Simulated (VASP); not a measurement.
HfB: single point with PBE

HfB:

```
CELL_PARAMETERS angstrom
0.00000 2.31000 2.31000
2.31000 0.00000 2.31000
2.31000 2.31000 0.00000
ATOMIC_POSITIONS crystal
Hf 0.50000 0.50000 0.50000
B 0.00000 0.00000 0.00000
```

```yaml
Program: VASP 6.6.1
Task: single point
Functional: PBE
Potentials_or_basis: VASP PAW PBE potentials, release 64 (Hf_pv, B)
Cutoff: 520 eV
k_mesh: 4 × 4 × 4
Occupations: fermi-dirac, width 0.02 eV
Spin: no spin polarisation
```

```yaml
Pressure: 32.4 GPa
Band_gap_on_the_k_mesh: none (metal or under the smearing width)
```

Levels at points of the mesh, in eV from the Fermi level:
| k point | band 2 | band 3 | band 4 | band 5 | band 6 | band 7 | band 8 | band 9 | band 10 | band 11 |
| --- | --- | --- | --- | --- | --- | --- | --- | --- | --- | --- |
| (0.00, 0.00, 0.00) | -28.34 | -28.34 | -9.59 | 2.16 | 2.16 | 2.16 | 3.98 | 3.98 | 3.98 | 4.19 |
| (0.50, 0.00, 0.00) | -28.42 | -28.42 | -5.04 | -4.06 | -1.38 | -1.38 | 6.50 | 6.50 | 7.57 | 8.43 |
| (0.50, 0.50, 0.00) | -28.60 | -28.60 | -6.74 | -1.15 | -0.92 | 2.38 | 2.38 | 6.22 | 7.87 | 7.87 |

Wall time 3.6 s on 1 thread of Intel(R) Xeon(R) Platinum 8259CL CPU @ 2.50GHz (Skylake/Cascade Lake), on a shared host, peak memory 0.14 GiB.

Caveat: the k mesh is coarse (spacing up to 0.59 Å⁻¹), so the values aren't converged; the pressure on the cell as given is tens of GPa. The run has no spin-orbit coupling, so splittings on Hf are missing.
